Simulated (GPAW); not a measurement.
Runs of GPAW 26.7.0 on GeSe. It takes space group Fm-3m (No. 225, cubic). The conventional cell has a = 5.617 Å, b = 5.617 Å, c = 5.617 Å, α = 90.00°, β = 90.00°, γ = 90.00°. Around Se (site symmetry m-3m) lie 6 Ge at 2.81 Å. Ge (site symmetry m-3m) is surrounded by 6 Se at 2.81 Å. Measurements of this composition are mostly on another form, of space group No. 62.

```tsv
task	level	potentials or basis	spin	cell	k mesh	cutoff (eV)	smearing	response ecut	frequency	extrapolate	qp bands	integrate gamma	mesh quality	gap on the mesh (eV)	pressure (GPa)
single point	PBE	GPAW PAW data sets (gpaw-data 1.2.1), pw	off	Fm-3m, 22.15 Å³/atom	7 × 7 × 7	500	fermi-dirac 0.05 eV	-	-	-	-	-	not flagged	-	1.1
single point	PBE	GPAW PAW data sets (gpaw-data 1.2.1), pw	off	Fm-3m, 22.15 Å³/atom	7 × 7 × 7	450	fermi-dirac 0.05 eV	-	-	-	-	-	not flagged	-	1.1
band structure	LDA	the program's PAW data sets (release 1.2.1) made for this functional, pw	off	Fm-3m, 22.15 Å³/atom	8 × 8 × 8	600	fermi-dirac 0.05 eV	-	-	-	-	-	not flagged	0.16	-3.6
band structure	LDA	the program's PAW data sets (release 1.2.1) made for this functional, pw	SOC, no magnetisation	Fm-3m, 22.15 Å³/atom	8 × 8 × 8	600	fermi-dirac 0.05 eV	-	-	-	-	-	not flagged	(a)	-3.6
```

Q: Estimate the missing entries.

A: (a) 0.19.

Caveats: the cutoff is short for stress and forces, so pressures can be off by a GPa or more (some runs); spin-orbit coupling was added after a scalar SCF, so levels and gaps hold it while energy, forces, pressure and moments don't (some runs); this program's spin-orbit splittings come out too wide for heavy elements (some runs).

A k mesh can miss the band edges, and rows without SOC leave out spin-orbit coupling on Ge, Se.

Wall times with 2 atoms in the input: PBE single point (2 runs), 4.3 to 7.1 s each; LDA band structure (2 runs), 33 to 34 s each. They ran on one thread of Arm Neoverse V1 or Intel Xeon Platinum 8488C (Sapphire Rapids). The times give a sense of scale, and aren't a controlled comparison. The hosts were shared with other jobs.
